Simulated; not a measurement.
Density of states of TlF (P4/nmm, a = 3.568 Å, b = 3.568 Å, c = 5.979 Å, α = 90.00°, β = 90.00°, γ = 90.00°), in states per eV and primitive cell, averaged over bins of 0.5 eV. Level of theory: DFT LDA, scalar-relativistic, plane waves, PAW.

Cutoff 420 eV; k points 6×6×4 on the computed 4-atom cell (Γ-centred); Gaussian smearing, width 0.02 eV; no spin polarisation.

The cell is relaxed at this level. The states (both spins) are summed by tetrahedra on a 9×9×6 mesh at the self-consistent density. Energies are bin centres; the table starts no lower than −8 eV and ends at 6 eV, or lower where the solved bands end.

The gap is 2.50 eV at this level, with the zero inside it.

```csv
E − E_F (eV),total,F 2p,Tl 6p,Tl 6s,Tl 5d
-7.20,0.48,0.14,0.07,0.26,0.01
-6.70,1.99,0.77,0.20,0.94,0.05
-6.20,3.07,1.49,0.28,1.18,0.07
-5.70,2.07,1.09,0.24,0.64,0.05
-5.20,0.67,0.43,0.10,0.12,0.02
-4.70,3.15,2.52,0.45,0.08,0.09
-4.20,5.31,4.56,0.53,0.06,0.13
-3.70,7.36,6.88,0.19,0.05,0.19
-3.20,0.50,0.40,0.03,0.05,0.01
-2.70,1.21,0.81,0.16,0.21,0.01
-2.20,2.22,1.02,0.31,0.84,0.02
-1.70,3.18,1.23,0.21,1.70,0.01
-1.20,0.80,0.32,0.03,0.43,0.00
-0.70,0.00,0.00,0.00,0.00,0.00
-0.20,0.00,0.00,0.00,0.00,0.00
0.30,0.00,0.00,0.00,0.00,0.00
0.80,0.00,0.00,0.00,0.00,0.00
1.30,0.08,0.01,0.06,0.00,0.00
1.80,0.43,0.03,0.33,0.02,0.00
2.30,1.42,0.13,1.07,0.11,0.01
2.80,2.52,0.29,1.82,0.24,0.01
3.30,1.69,0.16,1.14,0.28,0.01
3.80,0.74,0.07,0.47,0.16,0.00
4.30,0.75,0.07,0.55,0.08,0.00
4.80,1.47,0.12,1.17,0.08,0.01
5.30,1.79,0.15,1.48,0.06,0.01
```

The columns after the total are the main Löwdin projections on the occupied valence shells of the potentials; 1 other is left out. The rest of the total lies in those, in shells that are empty in the free atom, which aren't projected, and between the atoms.

Spin-orbit coupling is left out, which matters for the bands of heavy elements.

Cost: 1 run of about 0.54 core-minutes, on Arm Neoverse V1 (shared hosts).